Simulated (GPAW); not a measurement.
HfCuSi2, 8 atoms in the cell. Symmetry: P4/nmm, No. 129, tetragonal system. The conventional cell has a = 3.661 Å, b = 3.661 Å, c = 8.964 Å, α = 90.00°, β = 90.00°, γ = 90.00°. Hf (site symmetry 4mm) is surrounded by 8 Si at 2.73 to 2.79 Å and 4 Cu at 3.01 Å. Around Cu (site symmetry -4m2) lie 4 Si at 2.38 Å and 4 Cu at 2.59 Å. Si (site symmetry 4mm) has 4 Cu at 2.38 Å and 4 Hf at 2.73 Å as nearest neighbours. Around Si (site symmetry -4m2) lie 4 Si at 2.59 Å and 4 Hf at 2.79 Å. The cell comes from a database or a generator and needn't be the stable form of this composition.

| Item | Value |
| --- | --- |
| Program | GPAW 26.7.0 |
| Task | band structure |
| Functional | PBEsol |
| Potentials or basis | PAW data sets generated in the run's folder for this functional |
| Cutoff | 600 eV |
| Basis | pw |
| k mesh | 5 × 5 × 2 |
| Occupations | fermi-dirac, width 0.05 eV |
| Spin | no spin polarisation |
| Maxiter | 150 |
| Band path | GXMGZRAZ,XR,MA |
| Band points | 60 |

Potentials or basis: PAW data sets generated in the run's folder for this functional, pw.

Run with:

```sh
$ gpaw-setup -f PBEsol Cu Hf Si
$ OMP_NUM_THREADS=1 python run.py
```

Hardware: 1 thread of Arm Neoverse V1 (shared host).

**Question.** How long does it take, and how much memory?

**Answer.** Run time: 5.6 min on 1 thread of Arm Neoverse V1, on a shared host, peak memory 0.7 GiB. Counts: scf iterations 20, plane waves 4068, bands 57, k points 12.
